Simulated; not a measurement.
NaHg$_{2}$: what symmetry allows forces and stress to be

```
Na Hg
1.0
     4.88985    0.04954    0.00000
    -2.40202    4.25948    0.00000
     0.00000    0.00000    3.20120
Na Hg
1 2
Cartesian
  -0.1714 -0.2969 0.0000
  0.1654 2.9751 1.6006
  2.4939 1.6308 1.6006
```

These are results of an electronic-structure code, DFT PBE, scalar-relativistic, plane waves, PAW, not measurements.

Cutoff 420 eV; k points 8×8×12 on the computed 3-atom cell (Γ-centred); Gaussian smearing, width 0.10 eV; no spin polarisation.

This distorted cell has space group Amm2, with 4 operations.

Without a calculation: in which directions can each atom feel a force?

A force must be left unchanged by every operation that keeps its atom in place, so it lies in the space that those operations leave fixed. Atoms that the group maps onto each other feel forces of one size.
| atom | site symmetry | operations at the site | equivalent to atom | allowed force (Cartesian) |
| --- | --- | --- | --- | --- |
| Na1 | mm2 | 4 | 1 | along (0.50, 0.87, 0.00) |
| Hg2 | m.. | 2 | 2 | in the plane normal to (0.00, 0.00, 1.00) |
| Hg3 | m.. | 2 | 2 | in the plane normal to (0.00, 0.00, 1.00) |

That leaves 3 independent force components of 9, tied by 1 condition that the forces sum to zero, so 2 remain. A relaxation in this cell that keeps the symmetry moves the atoms in these directions alone.

And the stress tensor?

It must be invariant under the point group, which leaves 3 independent components: yz, xz vanish. Further linear relations between components hold in this frame.

Do the computed values obey this?

Yes. Forces (eV/Å):
```
Na1  0.630  1.091  0.000
Hg2 -1.340  0.046  0.000
Hg3  0.710 -1.137  0.000
```

Stress (GPa, compression positive, xx yy zz yz xz xy): 10.26 8.23 6.00 0.00 0.00 -1.76. The program imposes the same operations on density, forces and stress, so this confirms the analysis and is no independent test of the calculation.

Spin–orbit coupling is left out, which can shift energies with elements as heavy as these.

The PBE single point behind this (3 atoms in its input) took 19 s of wall time on one thread (processor not recorded). The program was a development build.
